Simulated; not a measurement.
# CaGe2Pd2 (I4/mmm): a series of runs, part 2 of 3

The steps go on from the part before.

**4. Relaxation of cell and atoms, PBEsol, target pressure 5 GPa, at which the enthalpy is minimised**

Contents of input.yaml:

```yaml
crystal:
  lattice:
    - [-2.1545804327, 2.1545804327, 5.0560525547]
    - [2.1545804327, -2.1545804327, 5.0560525547]
    - [2.1545804327, 2.1545804327, -5.0560525547]
  atoms:
    - { symbol: Pd, position: [0.25, 0.75, 0.5] }
    - { symbol: Pd, position: [0.75, 0.25, 0.5] }
    - { symbol: Ge, position: [0.6237858, 0.6237858, 0.0] }
    - { symbol: Ge, position: [0.3762142, 0.3762142, 0.0] }
    - { symbol: Ca, position: [0.0, 0.0, 0.0] }
hamiltonian:
  xc: pbesol
  pseudopotentials: { kind: paw }
kpoints:
  mp_grid: { grid: [9, 9, 9] }
scf:
  occupations: { method: fermi_dirac, width: 0.05 }
output:
  forces: true
  stress: true
  eigenvalues: true
relax:
  f_tol: 0.01
  max_steps: 40
  cell: { stress_tol: 0.05, p_target: 5.0 }
```

Potentials or basis: built-in PAW.

The run is started by

```console
> dft run input.yaml --threads 2 --pin off --max-ram 5632MiB --backend cpu --events-out ev --progress --plain --runs-dir out
```

The log of the run:

```text
Warning: RAYON_NUM_THREADS=2 ignored (pool sized by the plan → 2); use --threads N
Engine: dft, x86_64-unknown-linux-gnu
Pseudopotentials: kind: paw
Pseudopotential: Pd, paw, valence charge 18, recommended cutoff 420 eV (normal), Pd.paw
Pseudopotential: Ge, paw, valence charge 14, recommended cutoff 420 eV (normal), Ge.paw
Pseudopotential: Ca, paw, valence charge 10, recommended cutoff 420 eV (normal), Ca.paw
Functional definition: PBEsol
  exchange = pbesol_x
  correlation = pbesol_c
Crystal: 5 atoms, lattice volume = 93.885 Å³
Basis set: ecut = 420 eV, 1825 PW (Γ), exchange–correlation on 80×80×80 points (8 copies of the dense FFT grid, shifted against one another)
Bands: 45, of which v1, the nominal top of the filled ones, is band 37 counted from 1 (36 counted from 0)
Symmetry: 16 space group operations
Space group: I4/mmm (ITA 139), of the structure as read, at distance tolerance 4.5e-5 Å
k-points: 75 of 729
Non-local potential: Pd, projectors of the file, l = 0: 2, l = 1: 2, l = 2: 2, l = 3: 1
Non-local potential: Ge, projectors of the file, l = 0: 2, l = 1: 2, l = 2: 3, l = 3: 1
Non-local potential: Ca, projectors of the file, l = 0: 3, l = 1: 2, l = 2: 2
PAW form: soft (Blöchl's): semilocal exchange-correlation on the pseudo side does not see the compensation charge
PAW frozen core: Pd, regenerated for the run's functional, and the local potential with it (the file was generated under x = pbe(κ = 0.804, μ = 0.2195149727645171), c = pbe(β = 0.06672455060314922))
PAW frozen core: Ge, regenerated for the run's functional, and the local potential with it (the file was generated under x = pbe(κ = 0.804, μ = 0.2195149727645171), c = pbe(β = 0.06672455060314922))
PAW frozen core: Ca, regenerated for the run's functional, and the local potential with it (the file was generated under x = pbe(κ = 0.804, μ = 0.2195149727645171), c = pbe(β = 0.06672455060314922))
PAW one-centre angular grid: Pd, 590 points (default); XC on 64 Gauss nodes
PAW one-centre angular grid: Ge, 590 points (default); XC on 64 Gauss nodes
PAW one-centre angular grid: Ca, 110 points (default); XC on 64 Gauss nodes
Initial density: superposition of atomic densities (neutral atoms: chi_scale 0, normalization atom), corrected by the library's trained network
Initial wavefunctions: pseudopotential atomic-orbital guess
Functional: x = pbesol(κ = 0.804, μ = 0.12345679012345678), c = pbesol(β = 0.046)
SCF iter   1: F=—  HF=-24117.761016 eV  |F-HF|=—  |Δ(HF+E_count)|=         —  Δρ=6.33e-3  dr2=3.93e-2  ethr=1.77e-3  ⟨swp⟩=7.1  Hψ=13660  notcnv=0  defer=13
preconditioner: auto → Kerker (q_TF=auto, 2.622 Å⁻¹)  [metal: Δε(μ)=0.025 eV  Ē_g=16.488 eV  σ=0.050 eV  W_gap=0.12  n_scr=32 (ndim 8)  ℏωp=28.7 eV  f_vac=0.000  D(μ)=3.03/eV (n_scr^D=30)]
SCF iter   2: F=—  HF=-24117.753755 eV  |F-HF|=—  |Δ(HF+E_count)|=   7.26e-3  Δρ=2.62e-3  dr2=8.65e-3  ethr=5.31e-5  ⟨swp⟩=2.4  Hψ=5938  notcnv=0  defer=130
SCF iter   3: F=—  HF=-24117.752334 eV  |F-HF|=—  |Δ(HF+E_count)|=   1.42e-3  Δρ=6.38e-4  dr2=4.44e-4  ethr=1.17e-5  ⟨swp⟩=2.0  Hψ=4060  notcnv=0  defer=130
SCF iter   4: F=—  HF=-24117.752271 eV  |F-HF|=—  |Δ(HF+E_count)|=   6.26e-5  Δρ=2.66e-4  dr2=1.49e-4  ethr=5.99e-7  ⟨swp⟩=2.7  Hψ=6150  notcnv=0  defer=130
SCF iter   5: F=—  HF=-24117.752246 eV  |F-HF|=—  |Δ(HF+E_count)|=   2.55e-5  Δρ=1.10e-4  dr2=3.06e-5  ethr=2.02e-7  ⟨swp⟩=2.0  Hψ=4569  notcnv=0  defer=130
SCF iter   6: F=—  HF=-24117.752232 eV  |F-HF|=—  |Δ(HF+E_count)|=   1.42e-5  Δρ=4.47e-5  dr2=2.21e-6  ethr=4.14e-8  ⟨swp⟩=2.0  Hψ=4366  notcnv=0  defer=130
SCF iter   7: F=—  HF=-24117.752231 eV  |F-HF|=—  |Δ(HF+E_count)|=   6.62e-7  Δρ=1.35e-5  dr2=4.11e-7  ethr=2.99e-9  ⟨swp⟩=2.0  Hψ=5325  notcnv=0  defer=130
SCF iter   8: F=-24117.752231 eV  HF=-24117.752231 eV  |F-HF|=3.53e-8  |Δ(HF+E_count)|=   9.24e-8  Δρ=4.16e-6  dr2=4.58e-8  ethr=1.35e-10  ⟨swp⟩=8.3  Hψ=13408  notcnv=0
SCF 1 converged in 8 iterations: F = -24117.752231 eV  dr2 = 4.58e-8
[... 77 lines left out ...]
basis re-selected at this cell: Δ(F+E_penalty+E_count) = +1.498e-3 eV, ΔP = +0.013 GPa vs the last step (what re-selecting the basis moved, of the pressure what is left beyond the Pulay correction that the steps carried, after the strain that the cell walked since its last selection, with what the two solves' SCF thresholds leave and, on support functions, any second-order correction that the steps lacked; it is no measure of the basis error at this ecutwfc). This SCF's stress stands 1.58e-2 GPa from its target on what of the cell is left free (relax.cell.stress_tol is 5.00e-2 GPa) and its largest allowed force component is 3.67e-3 eV/Å (relax.f_tol is 1.00e-2 eV/Å): within both
SCF converged after 7 iterations
Free energy (F): -24117.704988 eV
Harris-Foulkes:  -24117.704988 eV  (|F-HF|=1.09e-11)
Internal energy: -24117.684231 eV  (E = F + TS)
E sigma→0 (E₀):  -24117.694610 eV
Entropy (-TS):   -0.020757 eV (-4.151 meV/atom)
Fermi energy:    14.178111 eV
--- Per-component energies (eV) ---
  E_band       = -723.778708
  E_kinetic    = 1536.459994
  E_local      = -9995.468364  (includes V_loc(G=0)·N_el)
  E_nonlocal   = 1343.377083
  E_hartree    = 4236.634479
  E_xc         = -625.907404
  E_vxc        = -728.529870  (∫ρ·V_xc dr)
  E_paw        = -12166.046904  (= ΣΔE_a)
  E_vpaw       = -1352.887813  (= ΣTr[D̂ρ^β])
  E_aug_tail   = 0.001198  (compensation charges beyond the density's cutoff)
  E_ewald      = -8449.294027
  E_core_change = 2.559715  (= ΣΔE_core)
  E_smearing   = -0.020757  (= −TS)
  E_closure    = 0.000000  (closes the sum)
  Σ components = -24117.704988   (vs F -24117.704988, Δ=0.00e0)
--- Forces (eV/Å), atoms counted from 1 ---
  atom   1  Pd    -0.00000000     0.00000000    -0.00000000
  atom   2  Pd     0.00000000     0.00000000     0.00000000
  atom   3  Ge    -0.00000000     0.00000000    -0.00367154
  atom   4  Ge     0.00000000     0.00000000     0.00367154
  atom   5  Ca     0.00000000    -0.00000000     0.00000000
  max |Σ_I F_I| component: 1.25e-16 eV/Å
--- Stress (GPa, compression-positive) ---
        5.015812      -0.000000       0.000000
       -0.000000       5.015812      -0.000000
        0.000000      -0.000000       4.998753
  P = ⅓ Tr σ = 5.0101 GPa (50.101 kbar)
--- Band table (eV; the first three rows and the last of 75) ---
  k-point 0: bands = ["-70.7652", "-70.7506", "-36.5867", "-36.5867", "-36.5190", "-36.4984", "-36.4889", "-36.4889", "-26.2992", "-10.4081", "-10.3203", "-10.3203", "-10.2496", "-10.2411", "-10.2365", "-10.2208", "-10.2208", "-10.2181", "-10.1587", "-7.4266", "-7.4266", "-7.4175", "2.8249", "5.8061", "8.0564", "9.2185", "9.2185", "9.3365", "10.6793", "10.9830", "10.9830", "11.3793", "11.8502", "12.0011", "12.7895", "13.5725", "13.5725", "15.1276", "16.0416", "16.0416", "17.5561", "18.0010", "18.7617", "19.3551", "19.6267"]
  k-point 1: bands = ["-70.7643", "-70.7514", "-36.5881", "-36.5743", "-36.5178", "-36.5018", "-36.4996", "-36.4878", "-26.2986", "-10.4080", "-10.3208", "-10.3207", "-10.2494", "-10.2405", "-10.2369", "-10.2215", "-10.2210", "-10.2185", "-10.1582", "-7.4338", "-7.4316", "-7.4166", "2.9867", "5.8487", "8.2305", "9.0175", "9.3380", "9.5121", "10.2883", "10.9204", "11.3088", "11.4868", "11.6977", "11.9262", "12.0126", "13.4266", "13.8183", "14.4499", "15.2588", "16.9535", "17.8632", "18.5762", "18.7090", "19.3752", "19.5682"]
  k-point 2: bands = ["-70.7622", "-70.7536", "-36.5916", "-36.5427", "-36.5344", "-36.5146", "-36.5025", "-36.4851", "-26.2971", "-10.4077", "-10.3227", "-10.3219", "-10.2488", "-10.2389", "-10.2372", "-10.2236", "-10.2215", "-10.2199", "-10.1570", "-7.4499", "-7.4443", "-7.4138", "3.3938", "5.9528", "8.4203", "8.9905", "9.6640", "9.8757", "10.0104", "10.3103", "11.0817", "11.3635", "11.4029", "11.6237", "12.0136", "13.0523", "13.6598", "13.9034", "14.5837", "18.1377", "18.1914", "18.3487", "18.7991", "19.6791", "19.7262"]
  k-point 74: bands = ["-70.7648", "-70.7510", "-36.5840", "-36.5838", "-36.5185", "-36.4990", "-36.4920", "-36.4919", "-26.2985", "-10.4085", "-10.3216", "-10.3210", "-10.2542", "-10.2362", "-10.2317", "-10.2234", "-10.2205", "-10.2199", "-10.1574", "-7.4332", "-7.4265", "-7.4247", "3.7656", "4.4591", "8.3040", "9.3169", "9.3550", "9.4859", "10.0850", "10.5909", "10.6624", "11.0503", "11.7692", "12.3625", "12.5920", "13.5311", "15.0983", "16.1582", "16.9740", "17.8344", "17.8373", "17.9217", "18.0486", "18.2121", "19.3065"]
--- Relaxed structure (6 steps of the walk, 6 accepted, 1 SCFs on fresh bases) ---
  F+E_penalty+E_count = -24117.70498837 eV   max|allowed force component| = 3.672e-3 eV/Å   (the final SCF, on the basis selected at the relaxed cell)
  cell:  # Å, volume = 87.6931 Å³
    - [-2.0841370366114385, 2.0841370366114385, 5.047226385259724]
    - [2.0841370366114385, -2.0841370366114385, 5.047226385259724]
    - [2.0841370366114385, 2.0841370366114385, -5.047226385259724]
  atoms:
    - { symbol: Pd, position: [0.25, 0.7500000000000002, 0.5000000000000001] }
    - { symbol: Pd, position: [0.7500000000000002, 0.25, 0.5000000000000001] }
    - { symbol: Ge, position: [0.6202786117366511, 0.6202786117366511, 1.517705810754285e-35] }
    - { symbol: Ge, position: [0.37972138826334895, 0.37972138826334895, 7.867548809396051e-36] }
    - { symbol: Ca, position: [1.7154919348734264e-20, 1.715491934873423e-20, -4.1900485483394253e-35] }
```

It took 32 s on 2 threads of Intel Xeon 6975P-C (Granite Rapids), shared host; peak memory 0.59 GiB.

What came out:

```yaml
Free_energy: -24117.7050 eV
Relaxed_volume: 17.54 Å³/atom
Relaxed_cell: a = 5.845 Å, b = 5.845 Å, c = 5.845 Å, α = 138.22°, β = 138.22°, γ = 60.57°
Space_group_after_relaxing_to_0.05_Å: I4/mmm (No. 139)
Energy_change_on_relaxing_the_enthalpy_is_what_falls: +9.4 meV/atom
Ionic_steps: 7
Pressure_after_relaxing: 5.0 GPa
Largest_force_after_relaxing: 0.004 eV/Å
Band_gap_on_the_k_mesh: none (metal or under the smearing width)
```

Forces on the atoms (eV/Å):
```
Pd   0.000  0.000  0.000
Pd   0.000  0.000  0.000
Ge   0.000  0.000 -0.004
Ge   0.000  0.000  0.004
Ca   0.000  0.000  0.000
```

Step by step:
| step | energy change (eV) | largest force (eV/Å) | volume (Å³) |
| --- | --- | --- | --- |
| 1 | 0.0000 | 0.1425 | 93.89 |
| 2 | 0.0991 | 0.2758 | 86.44 |
| 3 | 0.0393 | 0.0708 | 87.95 |
| 4 | 0.0431 | 0.0214 | 87.79 |
| 5 | 0.0455 | 0.0141 | 87.70 |
| 6 | 0.0457 | 0.0034 | 87.69 |
| 7 | 0.0472 | 0.0037 | 87.69 |

Final structure:
```
Pd Ge Ca
1.0
    -2.08414    2.08414    5.04723
     2.08414   -2.08414    5.04723
     2.08414    2.08414   -5.04723
Pd Ge Ca
2 2 1
Direct
  0.25000 0.75000 0.50000
  0.75000 0.25000 0.50000
  0.62028 0.62028 0.00000
  0.37972 0.37972 0.00000
  0.00000 0.00000 0.00000
```

Caveat: the plane-wave basis is chosen anew once the cell has moved, so the energies of steps on either side of that aren't comparable; the PAW data sets come from PBE, with cores solved anew for the run's functional, which leaves a small shift of forces and pressure.

**5. Relaxation of cell and atoms, PBEsol, target pressure 10 GPa, at which the enthalpy is minimised**

Edit input.yaml of step 4 so:

```diff
@@ -25,2 +25,2 @@
   max_steps: 40
-  cell: { stress_tol: 0.05, p_target: 5.0 }
+  cell: { stress_tol: 0.05, p_target: 10.0 }
```

The run is started by

```console
> dft run input.yaml --threads 2 --pin off --max-ram 5632MiB --backend cpu --events-out ev --progress --plain --runs-dir out
```

It took 34 s on 2 threads of Intel Xeon 6975P-C (Granite Rapids), shared host; peak memory 0.59 GiB.

Results (log left out):

```
Free energy                                            : -24117.5537 eV
Relaxed volume                                         : 16.89 Å³/atom
Relaxed cell                                           : a = 5.801 Å, b = 5.801 Å, c = 5.801 Å, α = 138.62°, β = 138.62°, γ = 59.96°
Space group after relaxing (to 0.05 Å)                 : I4/mmm (No. 139)
Energy change on relaxing (the enthalpy is what falls) : +39.7 meV/atom
Ionic steps                                            : 7
Pressure after relaxing                                : 10.0 GPa
Largest force after relaxing                           : 0.007 eV/Å
Band gap on the k mesh                                 : none (metal or under the smearing width)
```

Forces on the atoms (eV/Å):
```
Pd   0.000  0.000  0.000
Pd   0.000  0.000  0.000
Ge   0.000  0.000  0.007
Ge   0.000  0.000 -0.007
Ca   0.000  0.000  0.000
```

Step by step:
```csv
step,energy change (eV),largest force (eV/Å),volume (Å³)
1,0.0000,0.1425,93.89
2,0.3835,0.4790,82.21
3,0.1634,0.1215,85.03
4,0.1861,0.0569,84.60
5,0.1959,0.0148,84.43
6,0.1961,0.0073,84.43
7,0.1986,0.0069,84.43
```

Final structure:
```cif
data_structure
_symmetry_space_group_name_H-M 'P 1'
_symmetry_Int_Tables_number 1
_cell_length_a 5.8008
_cell_length_b 5.8008
_cell_length_c 5.8008
_cell_angle_alpha 138.619
_cell_angle_beta 138.619
_cell_angle_gamma 59.957
_cell_volume 84.43
loop_
_atom_site_label
_atom_site_type_symbol
_atom_site_fract_x
_atom_site_fract_y
_atom_site_fract_z
_atom_site_occupancy
Pd1 Pd 0.25000 0.75000 0.50000 1
Pd2 Pd 0.75000 0.25000 0.50000 1
Ge1 Ge 0.61829 0.61829 0.00000 1
Ge2 Ge 0.38171 0.38171 0.00000 1
Ca1 Ca 0.00000 0.00000 0.00000 1
```

Levels at points of the mesh, in eV from the Fermi level:
| k point | band 34 | band 35 | band 36 | band 37 | band 38 | band 39 | band 40 | band 41 |
| --- | --- | --- | --- | --- | --- | --- | --- | --- |
| (0.00, 0.00, 0.00) | -2.32 | -1.36 | -0.60 | -0.60 | 0.86 | 1.87 | 1.87 | 3.58 |

Caveat: the plane-wave basis is chosen anew once the cell has moved, so the energies of steps on either side of that aren't comparable; the PAW data sets come from PBE, with cores solved anew for the run's functional, which leaves a small shift of forces and pressure.

(Continued in part 3 of 3.)
